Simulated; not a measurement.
## NbRh: energy along a strain

NbRh, P4/mmm, a = 2.842 Å, c = 3.809 Å (as given, not relaxed at this level: 4.0 GPa). The structure is a COD entry; whether it is the stable form wasn't checked. The program: r2SCAN, PAW, 500 eV, Γ-centred 16×16×12 mesh on 2 atoms, Gaussian smearing 0.15 eV; no spin polarisation. Cell vectors (Å): 2.842 0.000 0.000; 0.000 2.842 0.000; 0.000 0.000 3.809. The cell is strained by x per cent times the pattern (0 0 0 0 1 0) in the order xx yy zz yz xz xy (engineering shears), with fractional coordinates held. y is the free energy over the start, V0 = 15.383 Å³/atom. Symmetry makes y even in x.

```
x (%) y (meV/atom)
-6.00             ?
-3.00          4.97
 0.00          0.00
 0.75          0.31
 1.50          1.23
 2.25          2.78
 3.75          7.79
 4.50         11.28
 5.25         15.41
```

**Question.** Fit y = c2 x² + c4 x⁴ to the other rows, get the stiffness along the pattern, and predict the missing energy.

**Answer.** Least squares on the rows shown. y = 0.54875 x² + 0.00038192 x⁴. The clamped-ion stiffness p·C·p = 2 × 5.487 eV × 160.2 / 15.383 Å³ = 114 GPa, which is C55 in these axes (second derivative at the start, which stands under stress). At x = -6.00 the fit asked for gives 20.25 meV/atom. The run gave 20.22 meV/atom, so the fit is 0.03 meV/atom too high, a small miss on the scale of the series.

Cost: 9 of the runs behind this (r2SCAN single point; inputs of 2 atoms) took 33 to 69 s of wall time each (median 67 s), on one thread of Arm Neoverse V1. Launch command: `dft run input.yaml --threads 1 --pin off --max-ram 2560MiB --backend cpu --events-out ev --progress --plain --runs-dir out`. The hosts were shared, and the program was a development build.
